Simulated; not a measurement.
Crystal: MgTe.

```
Te Mg
1.0
     4.52000    0.00000    0.00000
    -2.26000    3.91443    0.00000
     0.00000    0.00000    7.33000
Te Mg
2 2
Direct
  0.66667 0.33333 0.88500
  0.33333 0.66667 0.38500
  0.66667 0.33333 0.50000
  0.33333 0.66667 0.00000
```

Base run:

```yaml
Program: an electronic-structure code
Functional: revPBE
Potentials_or_basis: built-in PAW
Cutoff: "420 eV (not typed: the program's choice for these potentials)"
k_mesh: 7 × 7 × 4
Occupations: fermi-dirac, width 0.05 eV
Spin: no spin polarisation
```

Its results: band gap on the k mesh 2.71 eV, direct; pressure 3.4 GPa; largest force 0.236 eV/Å.

Question: The run is repeated on the same cell with these changes: functional from revPBE to r2SCAN; cutoff from 420 eV (not typed: the program's choice for these potentials) to 500 eV (not typed: the program's choice for these potentials). What comes out?

Answer: Band gap on the k mesh 3.27 eV, direct; pressure 1.7 GPa; largest force 0.241 eV/Å.

r2SCAN gives the wider gap, since meta-GGAs in the generalised Kohn-Sham scheme recover part of the derivative discontinuity.

Caveats: spin-orbit coupling is left out, which moves the levels of the heavy elements; the PAW data sets come from PBE, with cores solved anew for the run's functional, which leaves a small shift of forces and pressure.

Wall-clock times with 4 atoms in the input: revPBE band structure, 35 s; r2SCAN band structure, 35 s. They ran on one thread of Intel Xeon at 2.3 GHz. Launch command: `dft run input.yaml --threads 1 --pin off --max-ram 3584MiB --backend cpu --events-out ev --progress --plain --runs-dir out`. The times give a sense of scale, and aren't a controlled comparison. The hosts were shared, and the program was a development build.
